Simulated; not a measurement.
# La3AlN (Pm-3m): band structure with PBEsol

Aim: the band structure of La3AlN with PBEsol.

Everything below comes from runs of the program. Logs are shortened: lines on timing, memory, paths and dates and some standing lists are left out, and cuts for length are marked.

## (1) The crystal as given

It takes space group Pm-3m (No. 221, cubic). The conventional cell has a = 5.098 Å, b = 5.098 Å, c = 5.098 Å, α = 90.00°, β = 90.00°, γ = 90.00°. La (site symmetry 4/mmm) has 2 N at 2.55 Å as nearest neighbours. Al (site symmetry m-3m) is surrounded by 12 La at 3.60 Å. N (site symmetry m-3m) is surrounded by 6 La at 2.55 Å.

The cell comes from a database or a generator and needn't be the stable form of this composition.

## (2) Band structure, PBEsol

input.yaml

```yaml
crystal:
  lattice:
    - [5.0975180767, 0.0, 0.0]
    - [0.0, 5.0975180767, 0.0]
    - [0.0, 0.0, 5.0975180767]
  atoms:
    - { symbol: La, position: [0.5, 0.0, 0.5] }
    - { symbol: La, position: [0.0, 0.5, 0.5] }
    - { symbol: La, position: [0.5, 0.5, 0.0] }
    - { symbol: Al, position: [0.0, 0.0, 0.0] }
    - { symbol: "N", position: [0.5, 0.5, 0.5] }
hamiltonian:
  xc: pbesol
  pseudopotentials: { kind: paw }
kpoints:
  mp_grid: { grid: [5, 5, 5] }
  band_path:
    path:
      - [[0.0, 0.0, 0.0], [0.0, 0.5, 0.0], [0.5, 0.5, 0.0], [0.0, 0.0, 0.0], [0.5, 0.5, 0.5], [0.0, 0.5, 0.0]]
      - [[0.5, 0.5, 0.0], [0.5, 0.5, 0.5]]
    npoints: 14
scf:
  occupations: { method: fermi_dirac, width: 0.05 }
  n_extra_bands: 12
output:
  forces: true
  stress: true
  eigenvalues: true
  fatbands: true
```

Potentials or basis: built-in PAW.

Command:

```
dft run input.yaml --threads 2 --pin off --max-ram 5632MiB --backend cpu --events-out ev --progress --plain --runs-dir out
```

Log:

```text
Warning: RAYON_NUM_THREADS=2 ignored (pool sized by the plan → 2); use --threads N
La: projections on atomic orbitals take those of the free atom [Kr 4d10] 4f0 5s2 5p6 5d1 6s2, of charge +0.00 (hamiltonian.pseudopotentials.projection_atoms); the dataset's partial waves leave at most 1.9e-5 of an orbital's norm unspanned inside its sphere
scf.n_extra_bands = 12 over 21 filled bands (N_el = 41.0): the run solves 33 bands
Engine: dft, aarch64-unknown-linux-gnu
Pseudopotentials: kind: paw
Pseudopotential: La, paw, valence charge 11, recommended cutoff 420 eV (normal), La.paw
Pseudopotential: Al, paw, valence charge 3, recommended cutoff 420 eV (normal), Al.paw
Pseudopotential: N, paw, valence charge 5, recommended cutoff 420 eV (normal), N.paw
Functional definition: PBEsol
  exchange = pbesol_x
  correlation = pbesol_c
Crystal: 5 atoms, lattice volume = 132.457 Å³
Basis set: ecut = 420 eV, 2553 PW (Γ), exchange–correlation on 72×72×72 points (8 copies of the dense FFT grid, shifted against one another)
Bands: 33, of which v1, the nominal top of the filled ones, is band 21 counted from 1 (20 counted from 0)
Symmetry: 48 space group operations
Space group: Pm-3m (ITA 221), of the structure as read, at distance tolerance 5.1e-5 Å
k-points: 10 of 125
Non-local potential: La, projectors of the file, l = 0: 3, l = 1: 2, l = 2: 2, l = 3: 3
Non-local potential: Al, projectors of the file, l = 0: 2, l = 1: 2, l = 2: 1
Non-local potential: N, projectors of the file, l = 0: 2, l = 1: 2, l = 2: 1
PAW form: soft (Blöchl's): semilocal exchange-correlation on the pseudo side does not see the compensation charge
PAW frozen core: La, regenerated for the run's functional, and the local potential with it (the file was generated under x = pbe(κ = 0.804, μ = 0.2195149727645171), c = pbe(β = 0.06672455060314922))
PAW frozen core: Al, regenerated for the run's functional, and the local potential with it (the file was generated under x = pbe(κ = 0.804, μ = 0.2195149727645171), c = pbe(β = 0.06672455060314922))
PAW frozen core: N, regenerated for the run's functional, and the local potential with it (the file was generated under x = pbe(κ = 0.804, μ = 0.2195149727645171), c = pbe(β = 0.06672455060314922))
PAW one-centre angular grid: La, 590 points (default); XC on 64 Gauss nodes
PAW one-centre angular grid: Al, 110 points (default); XC on 64 Gauss nodes
PAW one-centre angular grid: N, 110 points (default); XC on 64 Gauss nodes
Initial density: superposition of atomic densities (neutral atoms: chi_scale 0, normalization atom), corrected by the library's trained network
Initial wavefunctions: pseudopotential atomic-orbital guess
Functional: x = pbesol(κ = 0.804, μ = 0.12345679012345678), c = pbesol(β = 0.046)
SCF iter   1: F=—  HF=-19390.765891 eV  |F-HF|=—  |Δ(HF+E_count)|=         —  Δρ=6.57e-3  dr2=9.06e-2  ethr=1.77e-3  ⟨swp⟩=6.4  Hψ=1593  notcnv=0  defer=7
preconditioner: auto → Kerker (q_TF=auto, 2.244 Å⁻¹)  [metal: Δε(μ)=0.106 eV  Ē_g=11.623 eV  σ=0.050 eV  W_gap=0.47  n_scr=26 (ndim 8)  ℏωp=19.1 eV  f_vac=0.000  D(μ)=3.31/eV (n_scr^D=18)]
SCF iter   2: F=—  HF=-19390.749668 eV  |F-HF|=—  |Δ(HF+E_count)|=   1.62e-2  Δρ=2.53e-3  dr2=1.01e-2  ethr=2.21e-4  ⟨swp⟩=2.2  Hψ=548  notcnv=0  defer=21
SCF iter   3: F=—  HF=-19390.748442 eV  |F-HF|=—  |Δ(HF+E_count)|=   1.23e-3  Δρ=1.28e-3  dr2=3.73e-3  ethr=2.47e-5  ⟨swp⟩=2.7  Hψ=578  notcnv=0  defer=21
SCF iter   4: F=—  HF=-19390.748084 eV  |F-HF|=—  |Δ(HF+E_count)|=   3.59e-4  Δρ=4.61e-4  dr2=4.96e-4  ethr=9.09e-6  ⟨swp⟩=1.9  Hψ=387  notcnv=0  defer=21
SCF iter   5: F=—  HF=-19390.748029 eV  |F-HF|=—  |Δ(HF+E_count)|=   5.43e-5  Δρ=8.44e-5  dr2=1.46e-5  ethr=1.21e-6  ⟨swp⟩=2.2  Hψ=382  notcnv=0  defer=21
SCF iter   6: F=—  HF=-19390.748119 eV  |F-HF|=—  |Δ(HF+E_count)|=   8.95e-5  Δρ=1.21e-5  dr2=1.93e-7  ethr=3.55e-8  ⟨swp⟩=2.4  Hψ=444  notcnv=0  defer=31
SCF iter   7: F=-19390.748119 eV  HF=-19390.748119 eV  |F-HF|=1.80e-9  |Δ(HF+E_count)|=   2.11e-8  Δρ=2.23e-6  dr2=7.62e-9  ethr=2.44e-10  ⟨swp⟩=14.5  Hψ=1857  notcnv=0
SCF 1 converged in 7 iterations: F = -19390.748119 eV  dr2 = 7.62e-9
NSCF: frozen V_eff on 86 k-points
SCF converged after 7 iterations
Free energy (F): -19390.748119 eV
Harris-Foulkes:  -19390.748119 eV  (|F-HF|=1.80e-9)
Internal energy: -19390.719832 eV  (E = F + TS)
E sigma→0 (E₀):  -19390.733976 eV
Entropy (-TS):   -0.028287 eV (-5.657 meV/atom)
Fermi energy:    10.330914 eV
--- Per-component energies (eV) ---
  E_band       = -118.514725
  E_kinetic    = 726.784953
  E_local      = -1489.666388  (includes V_loc(G=0)·N_el)
  E_nonlocal   = 347.623979
  E_hartree    = 529.842647
  E_xc         = -512.756993
  E_vxc        = -545.316106  (∫ρ·V_xc dr)
  E_paw        = -16563.219663  (= ΣΔE_a)
  E_vpaw       = -217.625681  (= ΣTr[D̂ρ^β])
  E_aug_tail   = 0.000086  (compensation charges beyond the density's cutoff)
  E_ewald      = -2429.884219
  E_core_change = 0.555766  (= ΣΔE_core)
  E_smearing   = -0.028287  (= −TS)
  E_closure    = 0.000000  (closes the sum)
  Σ components = -19390.748119   (vs F -19390.748119, Δ=0.00e0)
--- Forces (eV/Å), atoms counted from 1 ---
  atom   1  La     0.00000000    -0.00000000    -0.00000000
  atom   2  La     0.00000000    -0.00000000    -0.00000000
  atom   3  La     0.00000000    -0.00000000    -0.00000000
  atom   4  Al    -0.00000000     0.00000000    -0.00000000
  atom   5  N      0.00000000    -0.00000000     0.00000000
  max |Σ_I F_I| component: 7.01e-29 eV/Å
--- Stress (GPa, compression-positive) ---
       -2.639717       0.000000       0.000000
        0.000000      -2.639717       0.000000
        0.000000       0.000000      -2.639717
  P = ⅓ Tr σ = -2.6397 GPa (-26.397 kbar)
--- Band table (eV; the first three rows and the last of 10) ---
  k-point 0: bands = ["-22.2570", "-21.9282", "-21.9282", "-6.5936", "-6.5936", "-6.5936", "-5.6717", "-5.6717", "-5.6717", "-5.2651", "-5.2651", "-5.2651", "-3.1869", "5.1591", "8.9216", "8.9216", "8.9216", "9.4086", "9.4086", "9.5192", "9.5192", "9.5192", "11.2254", "11.2254", "11.2254", "12.0646", "12.4748", "12.4748", "12.4748", "12.6920", "12.6920", "12.6920", "12.8235"]
  k-point 1: bands = ["-22.2299", "-21.9558", "-21.9278", "-6.5879", "-6.5295", "-6.5295", "-5.7031", "-5.7031", "-5.6877", "-5.5612", "-5.3159", "-5.3159", "-2.7149", "5.4425", "8.1492", "8.7769", "8.7769", "9.1032", "9.6312", "9.7593", "9.7593", "9.7897", "11.0847", "11.1872", "11.1872", "11.8681", "12.4523", "12.4552", "12.4552", "12.6278", "12.6590", "12.6590", "12.7730"]
  k-point 2: bands = ["-22.1671", "-22.0195", "-21.9271", "-6.5535", "-6.3958", "-6.3958", "-5.9409", "-5.7955", "-5.7955", "-5.7134", "-5.3864", "-5.3864", "-2.0321", "6.0762", "7.0533", "8.2386", "8.6844", "8.6844", "9.7752", "9.7752", "9.8651", "10.6736", "11.4830", "11.5655", "11.7028", "11.7028", "12.2869", "12.2869", "12.2973", "12.2992", "12.6062", "12.6062", "12.7186"]
  k-point 9: bands = ["-22.0556", "-22.0237", "-22.0237", "-7.8796", "-6.3556", "-6.3382", "-6.3382", "-5.3709", "-5.3709", "-5.2856", "-5.2446", "-5.2446", "-0.7441", "5.8558", "6.4303", "6.4595", "6.4595", "9.6665", "10.2902", "10.2902", "11.3818", "11.3818", "11.5639", "11.6604", "11.6604", "12.0500", "12.2498", "12.3436", "12.3436", "12.3792", "12.3792", "12.4303", "12.4768"]
```

It took 9.1 s on 2 threads of Arm Neoverse V2, shared host; peak memory 0.47 GiB.

Results:

* Free energy: -19390.7481 eV
* Pressure: -2.6 GPa
* Band gap on the k mesh: none (metal or under the smearing width)

Levels at the corners of the path, in eV from the Fermi level:
| point | band 16 | band 17 | band 18 | band 19 | band 20 | band 21 | band 22 | band 23 | band 24 | band 25 |
| --- | --- | --- | --- | --- | --- | --- | --- | --- | --- | --- |
| Γ | -1.41 | -1.41 | -0.92 | -0.92 | -0.81 | -0.81 | -0.81 | 0.89 | 0.89 | 0.89 |
| X | -2.30 | -1.65 | -1.65 | -0.58 | -0.58 | -0.41 | 0.58 | 1.07 | 1.55 | 1.67 |
| M | -3.79 | -1.93 | -1.21 | -1.11 | -1.11 | 1.15 | 1.15 | 1.25 | 1.25 | 1.54 |
| Γ | -1.41 | -1.41 | -0.92 | -0.92 | -0.81 | -0.81 | -0.81 | 0.89 | 0.89 | 0.89 |
| R | -4.13 | -4.13 | 0.35 | 0.35 | 0.35 | 0.74 | 0.74 | 0.74 | 1.57 | 1.57 |
| X | -2.30 | -1.65 | -1.65 | -0.58 | -0.58 | -0.41 | 0.58 | 1.07 | 1.55 | 1.67 |
| M | -3.79 | -1.93 | -1.21 | -1.11 | -1.11 | 1.15 | 1.15 | 1.25 | 1.25 | 1.54 |
| R | -4.13 | -4.13 | 0.35 | 0.35 | 0.35 | 0.74 | 0.74 | 0.74 | 1.57 | 1.57 |

Caveat: spin-orbit coupling is left out, which moves the levels of the heavy elements; the PAW data sets come from PBE, with cores solved anew for the run's functional, which leaves a small shift of forces and pressure.
